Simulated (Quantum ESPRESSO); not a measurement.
# GeS2 (P4_2/nmc) in Quantum ESPRESSO: reference runs

How does GeS2 come out in PBE? The cell is run as given and disturbed.

Everything below comes from runs of Quantum ESPRESSO 7.5. Logs are shortened: lines on timing, memory, paths and dates and some standing lists are left out, and cuts for length are marked.

### 1 The crystal as given

Symmetry: P4_2/nmc, No. 137, tetragonal system. The conventional cell has a = 3.487 Å, b = 3.487 Å, c = 11.380 Å, α = 90.00°, β = 90.00°, γ = 90.00°. Around Ge (site symmetry -4m2) lie 4 S at 2.24 Å. S (site symmetry 2mm) is surrounded by 2 Ge at 2.24 Å.

Measurements of this composition are mostly on another form, of space group No. 14.

### 2 Single point, PBE

The input, pw.in:

```
&CONTROL
  calculation = 'scf'
  prefix = 'pwscf'
  outdir = './tmp'
  pseudo_dir = './pseudo'
  tprnfor = .true.
  tstress = .true.
  disk_io = 'low'
/
&SYSTEM
  ibrav = 0
  nat = 6
  ntyp = 2
  ecutwfc = 55
  ecutrho = 440
  nbnd = 36
  occupations = 'smearing'
  smearing = 'fd'
  degauss = 0.00367493
/
&ELECTRONS
  conv_thr = 1.2d-09
  electron_maxstep = 120
  mixing_beta = 0.5
/
ATOMIC_SPECIES
Ge    72.6300 ge_pbe_v1.4.uspp.F.UPF
S     32.0600 s_pbe_v1.4.uspp.F.UPF
CELL_PARAMETERS angstrom
   3.4873495500    0.0000000000    0.0000000000
   0.0000000000    3.4873495500    0.0000000000
   0.0000000000    0.0000000000   11.3804262100
ATOMIC_POSITIONS crystal
Ge     0.5000000000    0.5000000000    0.0000000000
Ge     0.0000000000    0.0000000000    0.5000000000
S      0.5000000000    0.0000000000    0.1234563400
S      0.5000000000    0.0000000000    0.6234563400
S      0.0000000000    0.5000000000    0.3765436600
S      0.0000000000    0.5000000000    0.8765436600
K_POINTS automatic
8 8 3 0 0 0
```

The input, pp_density.in:

```
&INPUTPP
  prefix = 'pwscf'
  outdir = './tmp'
  filplot = 'density.dat'
  plot_num = 0
/
&PLOT
  nfile = 1
  filepp(1) = 'density.dat'
  iflag = 3
  output_format = 6
  fileout = 'density.cube'
/
```

The input, pp_potential.in:

```
&INPUTPP
  prefix = 'pwscf'
  outdir = './tmp'
  filplot = 'potential.dat'
  plot_num = 11
/
&PLOT
  nfile = 1
  filepp(1) = 'potential.dat'
  iflag = 3
  output_format = 6
  fileout = 'potential.cube'
/
```

Potentials or basis: SSSP 1.3 efficiency PBE.

The run is started by

```
$ OMP_NUM_THREADS=1 pw.x -in pw.in > pw.out
$ OMP_NUM_THREADS=1 pp.x -in pp_density.in > pp_density.out
$ OMP_NUM_THREADS=1 pp.x -in pp_potential.in > pp_potential.out
```

pw.out:

```text
This program is part of the open-source Quantum ESPRESSO suite
     for quantum simulation of materials; please cite
[... 9 lines left out ...]
     --------------------
     sticks:   dense  smooth     PW     G-vecs:    dense   smooth      PW
     Sum        1517     761    225               145315    51421    8375

     Using Slab Decomposition

     bravais-lattice index     =            0
     lattice parameter (alat)  =       6.5901  a.u.
     unit-cell volume          =     933.9983 (a.u.)^3
     number of atoms/cell      =            6
     number of atomic types    =            2
     number of electrons       =        52.00
     number of Kohn-Sham states=           36
     kinetic-energy cutoff     =      55.0000  Ry
     charge density cutoff     =     440.0000  Ry
     scf convergence threshold =      1.2E-09
     mixing beta               =       0.5000
     number of iterations used =            8  plain     mixing
     Exchange-correlation=  SLA  PW   PBX  PBC
                           (   1   4   3   4   0   0   0)

     celldm(1)=   6.590136  celldm(2)=   0.000000  celldm(3)=   0.000000
     celldm(4)=   0.000000  celldm(5)=   0.000000  celldm(6)=   0.000000

     crystal axes: (cart. coord. in units of alat)
               a(1) = (   1.000000   0.000000   0.000000 )
               a(2) = (   0.000000   1.000000   0.000000 )
               a(3) = (   0.000000   0.000000   3.263345 )

     reciprocal axes: (cart. coord. in units 2 pi/alat)
               b(1) = (  1.000000  0.000000  0.000000 )
               b(2) = (  0.000000  1.000000  0.000000 )
               b(3) = (  0.000000  0.000000  0.306434 )

     PseudoPot. # 1 for Ge read from file:
     ge_pbe_v1.4.uspp.F.UPF
     Pseudo is Ultrasoft + core correction, Zval = 14.0
     Generated by new atomic code, or converted to UPF format
     Using radial grid of  873 points,  6 beta functions with:
                l(1) =   0
                l(2) =   0
                l(3) =   1
                l(4) =   1
                l(5) =   2
                l(6) =   2
     Q(r) pseudized with  8 coefficients,  rinner =    1.400   1.400   1.400
                                                       1.400   1.400

     PseudoPot. # 2 for S  read from file:
     s_pbe_v1.4.uspp.F.UPF
     Pseudo is Ultrasoft + core correction, Zval =  6.0
     Generated by new atomic code, or converted to UPF format
     Using radial grid of  907 points,  6 beta functions with:
                l(1) =   0
                l(2) =   0
                l(3) =   1
                l(4) =   1
                l(5) =   2
                l(6) =   2
     Q(r) pseudized with  8 coefficients,  rinner =    1.300   1.300   1.300
                                                       1.300   1.300

     atomic species   valence    mass     pseudopotential
     Ge               14.00    72.63000     Ge( 1.00)
     S                 6.00    32.06000     S ( 1.00)

     16 Sym. Ops., with inversion, found ( 8 have fractional translation)

   Cartesian axes

     site n.     atom                  positions (alat units)
         1        Ge     tau(   1) = (   0.5000000   0.5000000   0.0000000  )
         2        Ge     tau(   2) = (   0.0000000   0.0000000   1.6316727  )
         3        S      tau(   3) = (   0.5000000   0.0000000   0.4028807  )
         4        S      tau(   4) = (   0.5000000   0.0000000   2.0345534  )
         5        S      tau(   5) = (   0.0000000   0.5000000   1.2287920  )
         6        S      tau(   6) = (   0.0000000   0.5000000   2.8604647  )

     number of k points=    30  Fermi-Dirac smearing, width (Ry)=  0.0037
                       cart. coord. in units 2pi/alat
        k(    1) = (   0.0000000   0.0000000   0.0000000), wk =   0.0104167
        k(    2) = (   0.0000000   0.0000000   0.1021447), wk =   0.0208333
        k(    3) = (   0.0000000   0.1250000   0.0000000), wk =   0.0416667
        k(    4) = (   0.0000000   0.1250000   0.1021447), wk =   0.0833333
        k(    5) = (   0.0000000   0.2500000   0.0000000), wk =   0.0416667
        k(    6) = (   0.0000000   0.2500000   0.1021447), wk =   0.0833333
[... 22 lines left out ...]
        k(   29) = (  -0.5000000  -0.5000000   0.0000000), wk =   0.0104167
        k(   30) = (  -0.5000000  -0.5000000   0.1021447), wk =   0.0208333

     Dense  grid:   145315 G-vectors     FFT dimensions: (  48,  48, 144)

     Smooth grid:    51421 G-vectors     FFT dimensions: (  32,  32, 108)

     Check: negative core charge=   -0.000001

     Initial potential from superposition of free atoms

     starting charge      51.9981, renormalised to      52.0000
     Starting wfcs are   34 randomized atomic wfcs +    2 random wfcs

     Self-consistent Calculation

     iteration #  1     ecut=    55.00 Ry     beta= 0.50
     Davidson diagonalization with overlap
     ethr =  1.00E-02,  avg # of iterations =  5.7

     Threshold (ethr) on eigenvalues was too large:
     Diagonalizing with lowered threshold

     Davidson diagonalization with overlap
     ethr =  4.72E-04,  avg # of iterations =  3.0

     total energy              =    -523.76580647 Ry
     estimated scf accuracy    <       0.24015101 Ry

     iteration #  2     ecut=    55.00 Ry     beta= 0.50
     Davidson diagonalization with overlap
     ethr =  4.62E-04,  avg # of iterations =  2.3

     total energy              =    -523.80619936 Ry
     estimated scf accuracy    <       0.04184256 Ry

     iteration #  3     ecut=    55.00 Ry     beta= 0.50
     Davidson diagonalization with overlap
     ethr =  8.05E-05,  avg # of iterations =  4.8

     total energy              =    -523.81412485 Ry
     estimated scf accuracy    <       0.00648832 Ry

     iteration #  4     ecut=    55.00 Ry     beta= 0.50
     Davidson diagonalization with overlap
     ethr =  1.25E-05,  avg # of iterations =  4.7

     total energy              =    -523.81462679 Ry
     estimated scf accuracy    <       0.00061585 Ry

     iteration #  5     ecut=    55.00 Ry     beta= 0.50
     Davidson diagonalization with overlap
     ethr =  1.18E-06,  avg # of iterations =  4.7
[... 15 lines left out ...]
     total energy              =    -523.81469771 Ry
     estimated scf accuracy    <       0.00000030 Ry

     iteration #  8     ecut=    55.00 Ry     beta= 0.50
     Davidson diagonalization with overlap
     ethr =  5.77E-10,  avg # of iterations =  3.8

     total energy              =    -523.81469783 Ry
     estimated scf accuracy    <       0.00000004 Ry

     iteration #  9     ecut=    55.00 Ry     beta= 0.50
     Davidson diagonalization with overlap
     ethr =  8.64E-11,  avg # of iterations =  2.4

     total energy              =    -523.81469784 Ry
     estimated scf accuracy    <          1.6E-09 Ry

     iteration # 10     ecut=    55.00 Ry     beta= 0.50
     Davidson diagonalization with overlap
     ethr =  3.14E-12,  avg # of iterations =  4.0

     End of self-consistent calculation

          k = 0.0000 0.0000 0.0000 (  6411 PWs)   bands (ev):

   -19.9241 -19.9241 -19.9105 -19.9105 -19.9105 -19.9105 -19.8878 -19.8877
   -19.8436 -19.8436  -9.6967  -9.5636  -7.6981  -7.3841  -1.3534  -0.4405
     1.9424   1.9424   2.0634   2.0634   2.3230   3.9404   4.5843   4.5843
     4.8932   4.8932   6.2785   7.0333   7.2111   7.2913  10.7766  10.7766
    10.9208  11.4206  11.4206  11.6869

          k = 0.0000 0.0000 0.1021 (  6411 PWs)   bands (ev):

   -19.9241 -19.9241 -19.9105 -19.9105 -19.9105 -19.9105 -19.8877 -19.8877
   -19.8436 -19.8436  -9.6661  -9.5999  -7.6188  -7.4622  -1.1611  -0.7165
     1.9532   1.9532   2.0508   2.0508   2.7211   3.4965   4.6234   4.6234
     4.8528   4.8528   6.6010   7.0462   7.0924   7.2208  10.8857  10.8857
    11.0303  11.2942  11.2942  11.3934

          k = 0.0000 0.1250 0.0000 (  6445 PWs)   bands (ev):

   -19.9227 -19.9227 -19.9112 -19.9112 -19.9104 -19.9104 -19.8866 -19.8866
   -19.8446 -19.8446  -9.5667  -9.4369  -7.6366  -7.3431  -1.4007  -0.7351
     1.1931   1.4551   2.0147   2.1298   2.4727   3.6826   4.2795   4.3635
     4.6463   4.9358   6.6897   7.1563   8.0934   8.1232  10.5724  10.6616
    10.7368  11.2712  11.4939  11.9315

          k = 0.0000 0.1250 0.1021 (  6423 PWs)   bands (ev):

   -19.9227 -19.9227 -19.9112 -19.9112 -19.9104 -19.9104 -19.8866 -19.8866
   -19.8446 -19.8446  -9.5370  -9.4722  -7.5623  -7.4154  -1.2571  -0.9105
     1.1846   1.4479   2.0242   2.1188   2.7185   3.4150   4.1360   4.5610
     4.6792   4.9019   6.8006   7.1069   8.0695   8.0941  10.5096  10.6683
    10.8105  11.1903  11.5617  11.9375
[... 171 lines left out ...]
   -19.9276 -19.9275 -19.9266 -19.9266 -19.8775 -19.8775 -19.8767 -19.8767
   -19.8562 -19.8562  -7.6288  -7.5996  -7.0175  -6.9959  -3.5439  -3.5191
    -0.0888  -0.0385   1.4848   1.5433   1.9333   2.0456   2.6575   2.8501
     3.5944   3.7557   7.2684   7.4314   8.7497   8.8801   8.9307   9.2267
    11.8291  11.8876  12.6932  13.2125

          k = 0.3750-0.5000 0.0000 (  6414 PWs)   bands (ev):

   -19.9295 -19.9295 -19.9269 -19.9269 -19.8766 -19.8766 -19.8731 -19.8731
   -19.8574 -19.8574  -7.2801  -7.2801  -7.0023  -7.0023  -3.9041  -3.9041
    -0.0573  -0.0573   1.5293   1.5293   2.0145   2.0145   2.5565   2.5565
     3.5351   3.5351   7.2572   7.2572   8.3195   8.3195   9.1377   9.1377
    11.8841  11.8841  12.5979  12.5979

          k = 0.3750-0.5000 0.1021 (  6436 PWs)   bands (ev):

   -19.9295 -19.9295 -19.9269 -19.9269 -19.8766 -19.8766 -19.8731 -19.8731
   -19.8574 -19.8574  -7.2800  -7.2800  -7.0025  -7.0025  -3.9040  -3.9040
    -0.0554  -0.0554   1.5196   1.5196   2.0165   2.0165   2.5611   2.5611
     3.5381   3.5381   7.2403   7.2403   8.5014   8.5014   8.9303   8.9303
    11.6296  11.6296  13.0695  13.0695

          k =-0.5000-0.5000 0.0000 (  6416 PWs)   bands (ev):

   -19.9293 -19.9293 -19.9293 -19.9293 -19.8749 -19.8749 -19.8704 -19.8704
   -19.8586 -19.8586  -6.9443  -6.9443  -6.9347  -6.9347  -4.3079  -4.3079
    -0.1021  -0.1021   1.7853   1.7853   1.9905   1.9905   2.2062   2.2062
     3.3794   3.3794   7.1632   7.1632   7.9146   7.9146   9.0536   9.0536
    12.0115  12.0115  12.5390  12.5390

          k =-0.5000-0.5000 0.1021 (  6392 PWs)   bands (ev):

   -19.9293 -19.9293 -19.9293 -19.9293 -19.8749 -19.8749 -19.8704 -19.8704
   -19.8586 -19.8586  -6.9419  -6.9419  -6.9371  -6.9371  -4.3079  -4.3079
    -0.1033  -0.1033   1.8341   1.8341   1.9365   1.9365   2.2234   2.2234
     3.3500   3.3500   7.2204   7.2204   8.1559   8.1559   8.7127   8.7127
    11.3887  11.3887  13.5033  13.5033

     the Fermi energy is     5.7890 ev

!    total energy              =    -523.81469784 Ry
     estimated scf accuracy    <          2.9E-10 Ry
     smearing contrib. (-TS)   =      -0.00000005 Ry
     internal energy E=F+TS    =    -523.81469779 Ry

     The total energy is F=E-TS. E is the sum of the following terms:
     one-electron contribution =    -365.08931888 Ry
     hartree contribution      =     216.44909848 Ry
     xc contribution           =    -150.42325718 Ry
     ewald contribution        =    -224.75122021 Ry

     convergence has been achieved in  10 iterations

     Forces acting on atoms (cartesian axes, Ry/au):

     atom    1 type  1   force =     0.00000000    0.00000000   -0.00000000
     atom    2 type  1   force =     0.00000000    0.00000000    0.00000000
     atom    3 type  2   force =     0.00000000    0.00000000    0.01186109
     atom    4 type  2   force =     0.00000000    0.00000000    0.01186109
     atom    5 type  2   force =     0.00000000    0.00000000   -0.01186109
     atom    6 type  2   force =     0.00000000    0.00000000   -0.01186109

     Total force =     0.023722     Total SCF correction =     0.000045

     Computing stress (Cartesian axis) and pressure

          total   stress  (Ry/bohr**3)                   (kbar)     P=       24.44
   0.00014723   0.00000000   0.00000000           21.66        0.00        0.00
   0.00000000   0.00014723   0.00000000            0.00       21.66        0.00
   0.00000000   0.00000000   0.00020390            0.00        0.00       29.99

=------------------------------------------------------------------------------=
   JOB DONE.
=------------------------------------------------------------------------------=
```

Run time: 2.8 min. Hardware: 1 thread of Arm Neoverse V1, shared host; peak memory 0.65 GiB.

What came out:

| Quantity | Value |
| --- | --- |
| Free energy | -7126.8620 eV |
| Pressure | 2.4 GPa |
| Largest force | 0.305 eV/Å |
| Band gap on the k mesh | 1.14 eV, indirect (least direct gap 1.39 eV) |

Forces in eV/Å, atoms in the order of the input:
```
Ge   0.000  0.000  0.000
Ge   0.000  0.000  0.000
S    0.000  0.000  0.305
S    0.000  0.000  0.305
S    0.000  0.000 -0.305
S    0.000  0.000 -0.305
```

Levels at points of the mesh, in eV from the valence-band top:
```tsv
k point	band 23	band 24	band 25	band 26	band 27	band 28	band 29	band 30
(0.00, 0.00, 0.00)	-0.55	-0.55	-0.24	-0.24	1.14	1.90	2.07	2.15
(0.00, -0.50, 0.00)	-1.73	-1.73	0.00	0.00	1.69	1.69	4.45	4.45
(-0.50, -0.50, 0.00)	-2.93	-2.93	-1.76	-1.76	2.03	2.03	2.78	2.78
```

Caveat: an odd mesh through Γ misses points on the zone boundary, where band edges often lie; this functional lacks dispersion, which binds the layers, so the pressure and a relaxed spacing across them are unreliable.

### 3 Single point, PBE (atoms moved at random, drawn with an rms of 0.05 Å)

pw.in, as its differences from that of step 2:

```diff
@@ -7,3 +7,3 @@
   tstress = .true.
-  disk_io = 'low'
+  disk_io = 'nowf'
 /
@@ -33,8 +33,8 @@
 ATOMIC_POSITIONS crystal
-Ge     0.5000000000    0.5000000000    0.0000000000
-Ge     0.0000000000    0.0000000000    0.5000000000
-S      0.5000000000    0.0000000000    0.1234563400
-S      0.5000000000    0.0000000000    0.6234563400
-S      0.0000000000    0.5000000000    0.3765436600
-S      0.0000000000    0.5000000000    0.8765436600
+Ge     0.4943740000    0.5018870000   -0.0016620000
+Ge    -0.0007480000   -0.0175760000    0.5030250000
+S      0.5026510000    0.0054020000    0.1259410000
+S      0.4976930000    0.0079300000    0.6262250000
+S     -0.0061800000    0.4964330000    0.3759530000
+S     -0.0052950000    0.5127610000    0.8779750000
 K_POINTS automatic
```

Potentials or basis: SSSP 1.3 efficiency PBE.

The run is started by

```
$ OMP_NUM_THREADS=1 pw.x -in pw.in > pw.out
```

Run time: 8.9 min. Hardware: 1 thread of Arm Neoverse V1, shared host; peak memory 0.89 GiB.

It converged, with:

```yaml
Free_energy: -7126.8307 eV
Pressure: 1.9 GPa
Largest_force: 1.055 eV/Å
Band_gap_on_the_k_mesh: 0.95 eV, indirect (least direct gap 1.24 eV)
```

Forces in eV/Å, atoms in the order of the input:
```
Ge   0.034  0.093  1.051
Ge  -0.062  0.399 -0.504
S   -0.047 -0.071 -0.292
S    0.036 -0.066  0.295
S    0.027 -0.329  0.206
S    0.012 -0.025 -0.756
```

Stress tensor (GPa, compression positive):
```
 2.77  0.01 -0.07
 0.01  0.97  0.37
-0.07  0.37  1.90
```

Levels at points of the mesh, in eV from the valence-band top:
| k point | band 22 | band 23 | band 24 | band 25 | band 26 | band 27 | band 28 | band 29 | band 30 | band 31 |
| --- | --- | --- | --- | --- | --- | --- | --- | --- | --- | --- |
| (0.00, 0.00, 0.00) | -1.36 | -0.78 | -0.62 | -0.46 | -0.29 | 0.95 | 1.69 | 2.00 | 2.07 | 5.37 |
| (0.00, -0.50, 0.00) | -2.80 | -1.90 | -1.87 | -0.05 | 0.00 | 1.42 | 1.46 | 4.11 | 4.18 | 4.88 |
| (-0.50, -0.50, 0.00) | -3.29 | -3.09 | -3.02 | -1.91 | -1.90 | 1.75 | 1.82 | 2.52 | 2.61 | 3.71 |
| (-0.50, 0.00, 0.00) | -2.48 | -1.91 | -1.85 | -0.30 | -0.21 | 1.55 | 1.62 | 4.26 | 4.40 | 4.67 |

Caveat: an odd mesh through Γ misses points on the zone boundary, where band edges often lie.
